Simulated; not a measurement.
## ZrO2: Lu on a Zr site

Level of theory: PBEsol, collinear spin where a state has unpaired electrons to hold, scalar-relativistic; plane waves to 420 eV (PAW set soft_2), k-mesh 2×2×2 shifted by half a step.

The relaxed host crystal (Kohn–Sham gap 3.59 eV over the whole zone):

```xyz
12
Lattice="5.1282 0.0000 -0.0074 0.0000 5.2113 0.0000 -0.8770 0.0000 5.2223" Properties=species:S:1:pos:R:3 pbc="T T T"
Zr    3.0133    4.9859    4.1235
Zr    3.4519    2.8310    1.5123
Zr    0.7993    2.3803    3.7026
Zr    1.2378    0.2254    1.0914
O    -0.3787    0.8517    4.3928
O     0.0598    1.7539    1.7816
O     2.8098    1.3431    0.1022
O     1.8799    3.9487    2.5016
O     2.3713    1.2625    2.7133
O     1.4414    3.8682    5.1128
O     4.1914    3.4573    3.4333
O     4.6299    4.3596    0.8222
```

Supercell of 24 atoms, rows of the matrix [[1,0,1],[-1,1,0],[-1,-1,0]] times the cell vectors; Lu on a Zr site at (0.723, 0.957, 0.791) in fractions of the cell above. Atoms are relaxed at the host's cell; charged cells sit in a uniform background. The cell loses 1 of its 8 Zr, so this is a heavily doped crystal.

Distances from the Lu atom (Å), by shell of the perfect crystal:

| shell | perfect crystal | charge 0 | charge -1 |
| --- | --- | --- | --- |
| 2 O | 2.05 | 2.14 | 2.14 |
| 3 O | 2.16 (2.15 to 2.17) | 2.23 (2.20 to 2.24) | 2.23 (2.21 to 2.26) |
| 2 O | 2.24 (2.23 to 2.25) | 2.29 (2.27 to 2.30) | 2.29 |

```json
{"charge": "0", "moment of the cell (μB)": "0.50", "moment on Lu (μB)": "0.03", "4f electrons on Lu": "13.9", "gap of the cell on the mesh (eV)": "0.00", "carriers": "in a band of the host or near its edge"}
{"charge": "-1", "moment of the cell (μB)": "0.00", "moment on Lu (μB)": "0.00", "4f electrons on Lu": "–", "gap of the cell on the mesh (eV)": "3.94", "carriers": "none in the bands"}
```

On this mesh the host's own supercell has a gap of 3.87 eV.

At charge 0 a carrier lies in a band of the host or at its edge (levels aligned by the semicore states), so it isn't shown to be bound to the defect (semilocal functionals spread carriers too far and can miss a bound one), and no level is taken from that state.

No formation energy is given, since the neutral cell holds a carrier in a band.

Caveats: semilocal functionals make gaps too small, which shifts levels too; small supercell, so energies and levels can be off by tenths of an eV; only one start was made, so other minima are possible.

Lutetium acts here as an acceptor: as Lu³⁺ with an essentially full 4f shell, it supplies one electron fewer than the Zr⁴⁺ it replaces. The missing electron leaves a hole in the valence band, which is mainly O 2p in character, and the added electron at charge -1 fills it. The gap of 3.94 eV in that state, close to the host's 3.87 eV, gives no sign of a deep Lu-derived level, as expected for a 4f shell that takes little part in bonding.

All the listed Lu–O shells lie farther out than in the perfect crystal, the shortest expanding most, because Lu³⁺ is larger and less strongly charged than Zr⁴⁺. The distances hardly change when the hole is filled, so the expansion comes from the ion itself rather than from the carrier. The fractional moment of 0.50 μB probably reflects partial polarisation of band states, not a local moment on Lu. In real zirconia, trivalent dopants are largely compensated by oxygen vacancies, whose binding to Lu remains untested here.

Time and hardware: 6 of the runs behind this took 1.1 to 61 s of wall time each (median 13 s), on 8 threads of Intel Xeon Platinum 8581C (Emerald Rapids). Of these: PBEsol single point (24 atoms), 1.1 s; PBEsol cell relaxation (12 atoms), 13 s; PBEsol relaxation (2 runs, 24 atoms), 13 to 48 s each; PBEsol phonon run, 61 s. Launch command: `dft run input.yaml --threads 8 --pin off --max-ram 16384MiB --backend cpu --events-out ev --progress --plain --runs-dir out`. This isn't a like-for-like benchmark. The machines were shared with other jobs. The program was a development build.
